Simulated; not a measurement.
# LaP (Fm-3m): notebook

The runs below take LaP through relaxation of the atoms, with PBE.

Program: an electronic-structure code. These are calculated values, not measurements. Logs are shortened: lines on timing, memory, paths and dates and some standing lists are left out, and cuts for length are marked.

### Step 1. The undisturbed crystal

It takes space group Fm-3m (No. 225, cubic). Conventional cell: a = 6.025 Å, b = 6.025 Å, c = 6.025 Å, α = 90.00°, β = 90.00°, γ = 90.00°. Around La (site symmetry m-3m) lie 6 P at 3.01 Å. P (site symmetry m-3m) has 6 La at 3.01 Å as nearest neighbours.

### Step 2. Relaxation of the atoms, PBE (strained by +2 %)

The input, input.yaml:

```yaml
crystal:
  lattice:
    - [0.030125, 3.0125, 3.0125]
    - [3.0125, 0.030125, 3.0125]
    - [3.042625, 3.042625, 0.0]
  atoms:
    - { symbol: La, position: [0.0, 0.0, 0.0] }
    - { symbol: P, position: [0.5, 0.5, 0.5] }
hamiltonian:
  xc: pbe
  pseudopotentials: { kind: paw }
kpoints:
  mp_grid: { grid: [8, 8, 8] }
scf:
  occupations: { method: fermi_dirac, width: 0.05 }
output:
  forces: true
  stress: true
  eigenvalues: true
relax:
  f_tol: 0.01
  max_steps: 40
```

Potentials or basis: built-in PAW.

Launch:

```
$ dft run input.yaml --threads 2 --pin off --max-ram 5632MiB --backend cpu --events-out ev --progress --plain --runs-dir out
```

What it wrote:

```text
Warning: output.stress: scf.convergence.dr2_threshold = 1e-7 eV (the SCF's general default) is looser than the 2e-10 eV advised for a printed stress (1e-10 eV for each atom of the cell: 2). What an SCF threshold leaves in a stress goes as its square root, and in the free energy as the threshold itself, and one threshold admits the most on a small cell: of the crystals measured, under no hybrid functional and no lock of the moments, on runs that ended without the residual-converged pass, on stresses that held no estimate of that error, the worst erred by over 100 MPa in a component at 1e-7 eV an atom and by under 5 at 1e-10. Every solve of this run answers to scf.convergence.dr2_threshold, and the tensor of one is reported: a single SCF on the reported geometry and on this run's grids (its basis.xc_grid and basis.ecutrho_ratio typed), with scf.convergence.dr2_threshold at 2e-10 eV or tighter, prints it and tightens no other solve. Else set scf.convergence.dr2_threshold to 2e-10 eV or tighter. The threshold is an SCF's pass mark: one that does not reach it within its budget of iterations ends unconverged, or closes short of it on a stop that the run arms, and scf.convergence.dr2_threshold's page says what that costs each kind of run
Warning: RAYON_NUM_THREADS=2 ignored (pool sized by the plan → 2); use --threads N
Engine: dft, aarch64-unknown-linux-gnu
Pseudopotentials: kind: paw
Pseudopotential: La, paw, valence charge 11, recommended cutoff 420 eV (normal), La.paw
Pseudopotential: P, paw, valence charge 5, recommended cutoff 420 eV (normal), P.paw
Functional definition: PBE
  parameter kappa = 0.804
  parameter beta = 0.06672455060314922
  exchange = pbe_x(kappa = kappa, mu = beta*pi^2/3)
  correlation = pbe_c(beta = beta)
Crystal: 2 atoms, lattice volume = 54.672 Å³
Basis set: ecut = 420 eV, 1063 PW (Γ), exchange–correlation on 60×60×60 points (8 copies of the dense FFT grid, shifted against one another)
Bands: 12, of which v1, the nominal top of the filled ones, is band 8 counted from 1 (7 counted from 0)
Symmetry: 8 space group operations
Space group: Immm (ITA 71), of the structure as read, at distance tolerance 3.8e-5 Å
k-points: 95 of 512
Non-local potential: La, projectors of the file, l = 0: 3, l = 1: 2, l = 2: 2, l = 3: 3
Non-local potential: P, projectors of the file, l = 0: 2, l = 1: 2, l = 2: 2
PAW form: soft (Blöchl's): semilocal exchange-correlation on the pseudo side does not see the compensation charge
PAW one-centre angular grid: La, 590 points (default); XC on 64 Gauss nodes
PAW one-centre angular grid: P, 110 points (default); XC on 64 Gauss nodes
Initial density: superposition of atomic densities (neutral atoms: chi_scale 0, normalization atom), corrected by the library's trained network
Initial wavefunctions: pseudopotential atomic-orbital guess
Functional: x = pbe(κ = 0.804, μ = 0.2195149727645171), c = pbe(β = 0.06672455060314922)
SCF iter   1: F=—  HF=-7008.954569 eV  |F-HF|=—  |Δ(HF+E_count)|=         —  Δρ=1.02e-3  dr2=1.15e-3  ethr=1.77e-3  ⟨swp⟩=5.1  Hψ=6244  notcnv=0
preconditioner: auto → Kerker (q_TF=auto, 2.223 Å⁻¹)  [metal: Δε(μ)=0.113 eV  Ē_g=10.939 eV  σ=0.050 eV  W_gap=0.47  n_scr=14 (ndim 8)  ℏωp=18.8 eV  f_vac=0.000  D(μ)=0.23/eV (n_scr^D=0)]
SCF iter   2: F=—  HF=-7008.953475 eV  |F-HF|=—  |Δ(HF+E_count)|=   1.09e-3  Δρ=4.32e-4  dr2=1.49e-4  ethr=7.21e-6  ⟨swp⟩=2.1  Hψ=3026  notcnv=0
SCF iter   3: F=—  HF=-7008.953480 eV  |F-HF|=—  |Δ(HF+E_count)|=   5.49e-6  Δρ=1.14e-4  dr2=4.31e-6  ethr=9.30e-7  ⟨swp⟩=2.1  Hψ=1613  notcnv=0
SCF iter   4: F=—  HF=-7008.953479 eV  |F-HF|=—  |Δ(HF+E_count)|=   9.18e-7  Δρ=3.35e-5  dr2=3.92e-7  ethr=2.70e-8  ⟨swp⟩=2.5  Hψ=1891  notcnv=0
iter 5 did not close the SCF: its close was put off for the readings that it lacked (scf_convergence_deferred on its scf_iter line)
SCF iter   5: F=-7008.953480 eV  HF=-7008.953480 eV  |F-HF|=9.42e-9  |Δ(HF+E_count)|=   3.15e-7  Δρ=6.56e-6  dr2=1.87e-8  ethr=2.45e-9  ⟨swp⟩=2.1  Hψ=1646  notcnv=0
SCF iter   6: F=-7008.953480 eV  HF=-7008.953480 eV  |F-HF|=4.37e-11  |Δ(HF+E_count)|=   1.18e-8  Δρ=1.46e-6  dr2=1.84e-9  ethr=1.17e-10  ⟨swp⟩=3.7  Hψ=5687  notcnv=0
SCF 1 converged in 6 iterations: F = -7008.953480 eV  dr2 = 1.84e-9
relax step   1: F+E_penalty+E_count = -7008.95347959 eV  Δ(F+E_penalty+E_count) = +0.000e0 eV  max|allowed force component| = 9.861e-32 eV/Å  Δτ_max = 0.0000 Å  (6 SCF iters, accepted)
SCF converged after 6 iterations
Free energy (F): -7008.953480 eV
Harris-Foulkes:  -7008.953480 eV  (|F-HF|=4.37e-11)
Internal energy: -7008.951272 eV  (E = F + TS)
E sigma→0 (E₀):  -7008.952376 eV
Entropy (-TS):   -0.002208 eV (-1.104 meV/atom)
Fermi energy:    9.005222 eV
--- Per-component energies (eV) ---
  E_band       = -37.479788
  E_kinetic    = 261.564009
  E_local      = -391.190444  (includes V_loc(G=0)·N_el)
  E_nonlocal   = 129.820493
  E_hartree    = 121.271490
  E_xc         = -201.146817
  E_vxc        = -208.668065  (∫ρ·V_xc dr)
  E_paw        = -5986.069975  (= ΣΔE_a)
  E_vpaw       = -71.548939  (= ΣTr[D̂ρ^β])
  E_aug_tail   = 0.000003  (compensation charges beyond the density's cutoff)
  E_ewald      = -943.200028
  E_smearing   = -0.002208  (= −TS)
  E_closure    = 0.000000  (closes the sum)
  Σ components = -7008.953480   (vs F -7008.953480, Δ=0.00e0)
--- Forces (eV/Å), atoms counted from 1 ---
  atom   1  La     0.00000000     0.00000000     0.00000000
  atom   2  P      0.00000000     0.00000000     0.00000000
  max |Σ_I F_I| component: 1.97e-31 eV/Å
--- Stress (GPa, compression-positive) ---
        1.043497      -0.658772      -0.000000
       -0.658772       1.043497      -0.000000
        0.000000      -0.000000       1.035277
  P = ⅓ Tr σ = 1.0408 GPa (10.408 kbar)
--- Band table (eV; the first three rows and the last of 95) ---
  k-point 0: bands = ["-22.7711", "-6.2984", "-6.2919", "-6.2848", "-0.1883", "9.0309", "9.0651", "9.1039", "10.6858", "10.7688", "10.8674", "11.5940"]
  k-point 1: bands = ["-22.7643", "-6.4086", "-6.3005", "-6.2925", "0.0186", "8.3717", "8.6305", "8.6940", "10.7432", "10.9523", "11.0609", "11.7765"]
  k-point 2: bands = ["-22.7478", "-6.6596", "-6.3161", "-6.3110", "0.5228", "7.2242", "7.9524", "8.0319", "10.8946", "11.3730", "11.4484", "11.9466"]
  k-point 94: bands = ["-22.7077", "-6.7908", "-6.5018", "-6.4762", "0.1869", "8.0930", "8.8187", "8.8968", "8.9068", "11.8674", "11.9028", "11.9718"]
--- Relaxed structure (1 steps of the walk, 1 accepted, 0 SCFs on fresh bases) ---
  F+E_penalty+E_count = -7008.95347959 eV   max|allowed force component| = 9.861e-32 eV/Å
  atoms:
    - { symbol: La, position: [0.0, 0.0, 0.0] }
    - { symbol: P, position: [0.5, 0.5, 0.5] }
```

Wall time 2.5 s (2 threads of Arm Neoverse V1, shared host); peak memory 0.38 GiB.

Results:

| Quantity | Value |
| --- | --- |
| Free energy | -7008.9535 eV |
| Pressure after relaxing | 1.0 GPa |
| Band gap on the k mesh | none (metal or under the smearing width) |

Final structure:
```xyz
2
Lattice="0.0301 3.0125 3.0125 3.0125 0.0301 3.0125 3.0426 3.0426 0.0000" Properties=species:S:1:pos:R:3 pbc="T T T"
La    0.0000    0.0000    0.0000
P     3.0426    3.0426    3.0125
```

Caveat: the relaxation stopped at its first step, so nothing moved; the thresholds are loose for stress. The run has no spin-orbit coupling, so splittings on La are missing.

### Step 3. Relaxation of the atoms, PBE (strained by +4 %)

Changes to input.yaml since step 2:

```diff
@@ -2,5 +2,5 @@
   lattice:
-    - [0.030125, 3.0125, 3.0125]
-    - [3.0125, 0.030125, 3.0125]
-    - [3.042625, 3.042625, 0.0]
+    - [0.06025, 3.0125, 3.0125]
+    - [3.0125, 0.06025, 3.0125]
+    - [3.07275, 3.07275, 0.0]
   atoms:
```

Potentials or basis: built-in PAW.

Launch:

```
$ dft run input.yaml --threads 2 --pin off --max-ram 5632MiB --backend cpu --events-out ev --progress --plain --runs-dir out
```

What it wrote:

```text
Warning: output.stress: scf.convergence.dr2_threshold = 1e-7 eV (the SCF's general default) is looser than the 2e-10 eV advised for a printed stress (1e-10 eV for each atom of the cell: 2). What an SCF threshold leaves in a stress goes as its square root, and in the free energy as the threshold itself, and one threshold admits the most on a small cell: of the crystals measured, under no hybrid functional and no lock of the moments, on runs that ended without the residual-converged pass, on stresses that held no estimate of that error, the worst erred by over 100 MPa in a component at 1e-7 eV an atom and by under 5 at 1e-10. Every solve of this run answers to scf.convergence.dr2_threshold, and the tensor of one is reported: a single SCF on the reported geometry and on this run's grids (its basis.xc_grid and basis.ecutrho_ratio typed), with scf.convergence.dr2_threshold at 2e-10 eV or tighter, prints it and tightens no other solve. Else set scf.convergence.dr2_threshold to 2e-10 eV or tighter. The threshold is an SCF's pass mark: one that does not reach it within its budget of iterations ends unconverged, or closes short of it on a stop that the run arms, and scf.convergence.dr2_threshold's page says what that costs each kind of run
Warning: RAYON_NUM_THREADS=2 ignored (pool sized by the plan → 2); use --threads N
[... 9 set-up lines as earlier in the session ...]
Crystal: 2 atoms, lattice volume = 54.656 Å³
Basis set: ecut = 420 eV, 1059 PW (Γ), exchange–correlation on 60×60×60 points (8 copies of the dense FFT grid, shifted against one another)
Bands: 12, of which v1, the nominal top of the filled ones, is band 8 counted from 1 (7 counted from 0)
[... 2 set-up lines as earlier in the session ...]
k-points: 95 of 512
[... 8 set-up lines as earlier in the session ...]
SCF iter   1: F=—  HF=-7008.947681 eV  |F-HF|=—  |Δ(HF+E_count)|=         —  Δρ=1.02e-3  dr2=1.13e-3  ethr=1.77e-3  ⟨swp⟩=5.1  Hψ=6220  notcnv=0
preconditioner: auto → Kerker (q_TF=auto, 2.223 Å⁻¹)  [metal: Δε(μ)=0.065 eV  Ē_g=10.936 eV  σ=0.050 eV  W_gap=0.31  n_scr=14 (ndim 8)  ℏωp=18.8 eV  f_vac=0.000  D(μ)=0.25/eV (n_scr^D=0)]
SCF iter   2: F=—  HF=-7008.946627 eV  |F-HF|=—  |Δ(HF+E_count)|=   1.05e-3  Δρ=4.34e-4  dr2=1.48e-4  ethr=7.05e-6  ⟨swp⟩=2.1  Hψ=3062  notcnv=0
SCF iter   3: F=—  HF=-7008.946634 eV  |F-HF|=—  |Δ(HF+E_count)|=   6.89e-6  Δρ=1.17e-4  dr2=5.20e-6  ethr=9.26e-7  ⟨swp⟩=2.1  Hψ=1600  notcnv=0
SCF iter   4: F=—  HF=-7008.946633 eV  |F-HF|=—  |Δ(HF+E_count)|=   5.40e-7  Δρ=3.45e-5  dr2=5.54e-7  ethr=3.25e-8  ⟨swp⟩=2.5  Hψ=1878  notcnv=0
iter 5 did not close the SCF: its close was put off for the readings that it lacked (scf_convergence_deferred on its scf_iter line)
SCF iter   5: F=-7008.946633 eV  HF=-7008.946633 eV  |F-HF|=5.04e-9  |Δ(HF+E_count)|=   2.78e-7  Δρ=7.92e-6  dr2=4.14e-8  ethr=3.47e-9  ⟨swp⟩=2.2  Hψ=1683  notcnv=0
SCF iter   6: F=-7008.946633 eV  HF=-7008.946633 eV  |F-HF|=4.63e-10  |Δ(HF+E_count)|=   1.11e-8  Δρ=2.13e-6  dr2=4.38e-9  ethr=2.59e-10  ⟨swp⟩=4.0  Hψ=5955  notcnv=0
SCF 1 converged in 6 iterations: F = -7008.946633 eV  dr2 = 4.38e-9
relax step   1: F+E_penalty+E_count = -7008.94663347 eV  Δ(F+E_penalty+E_count) = +0.000e0 eV  max|allowed force component| = 1.972e-31 eV/Å  Δτ_max = 0.0000 Å  (6 SCF iters, accepted)
SCF converged after 6 iterations
Free energy (F): -7008.946633 eV
Harris-Foulkes:  -7008.946633 eV  (|F-HF|=4.63e-10)
Internal energy: -7008.944338 eV  (E = F + TS)
E sigma→0 (E₀):  -7008.945486 eV
Entropy (-TS):   -0.002296 eV (-1.148 meV/atom)
Fermi energy:    9.016957 eV
--- Per-component energies (eV) ---
  E_band       = -37.416226
  E_kinetic    = 261.561128
  E_local      = -390.996150  (includes V_loc(G=0)·N_el)
  E_nonlocal   = 129.821556
  E_hartree    = 121.205975
  E_xc         = -201.143614
  E_vxc        = -208.664479  (∫ρ·V_xc dr)
  E_paw        = -5986.071571  (= ΣΔE_a)
  E_vpaw       = -71.550223  (= ΣTr[D̂ρ^β])
  E_aug_tail   = 0.000003  (compensation charges beyond the density's cutoff)
  E_ewald      = -943.321665
  E_smearing   = -0.002296  (= −TS)
  E_closure    = 0.000000  (closes the sum)
  Σ components = -7008.946633   (vs F -7008.946633, Δ=0.00e0)
--- Forces (eV/Å), atoms counted from 1 ---
  atom   1  La     0.00000000     0.00000000    -0.00000000
  atom   2  P      0.00000000     0.00000000     0.00000000
  max |Σ_I F_I| component: 3.94e-31 eV/Å
--- Stress (GPa, compression-positive) ---
        1.036337      -1.315169      -0.000000
       -1.315169       1.036337       0.000000
       -0.000000       0.000000       1.004258
  P = ⅓ Tr σ = 1.0256 GPa (10.256 kbar)
--- Band table (eV; the first three rows and the last of 95) ---
  k-point 0: bands = ["-22.7684", "-6.3015", "-6.2891", "-6.2741", "-0.1852", "9.0041", "9.0679", "9.1501", "10.6023", "10.7531", "10.9656", "11.5969"]
  k-point 1: bands = ["-22.7618", "-6.4086", "-6.2987", "-6.2819", "0.0209", "8.3520", "8.6237", "8.7541", "10.7136", "10.9281", "11.1489", "11.7637"]
  k-point 2: bands = ["-22.7459", "-6.6569", "-6.3118", "-6.3008", "0.5234", "7.2138", "7.9473", "8.1105", "10.8965", "11.3490", "11.5035", "11.9439"]
  k-point 94: bands = ["-22.7050", "-6.7876", "-6.5108", "-6.4594", "0.1898", "8.0964", "8.7836", "8.8990", "8.9599", "11.8718", "11.9046", "11.9711"]
--- Relaxed structure (1 steps of the walk, 1 accepted, 0 SCFs on fresh bases) ---
  F+E_penalty+E_count = -7008.94663347 eV   max|allowed force component| = 1.972e-31 eV/Å
  atoms:
    - { symbol: La, position: [0.0, 0.0, 0.0] }
    - { symbol: P, position: [0.5000000000000001, 0.5000000000000001, 0.4999999999999998] }
```

Wall time 2.5 s (2 threads of Arm Neoverse V1, shared host); peak memory 0.38 GiB.

What came out:

```yaml
Free_energy: -7008.9466 eV
Pressure_after_relaxing: 1.0 GPa
Band_gap_on_the_k_mesh: none (metal or under the smearing width)
```

Stress tensor (GPa, compression positive):
```
 1.04 -1.32  0.00
-1.32  1.04  0.00
 0.00  0.00  1.00
```

Final structure:
```yaml
crystal:
  lattice:
    - [0.06025, 3.01250, 3.01250]
    - [3.01250, 0.06025, 3.01250]
    - [3.07275, 3.07275, 0.00000]
  atoms:
    - { symbol: La, position: [0.00000, 0.00000, 0.00000] }
    - { symbol: P, position: [0.50000, 0.50000, 0.50000] }
```

Caveat: the relaxation stopped at its first step, so nothing moved; the thresholds are loose for stress.
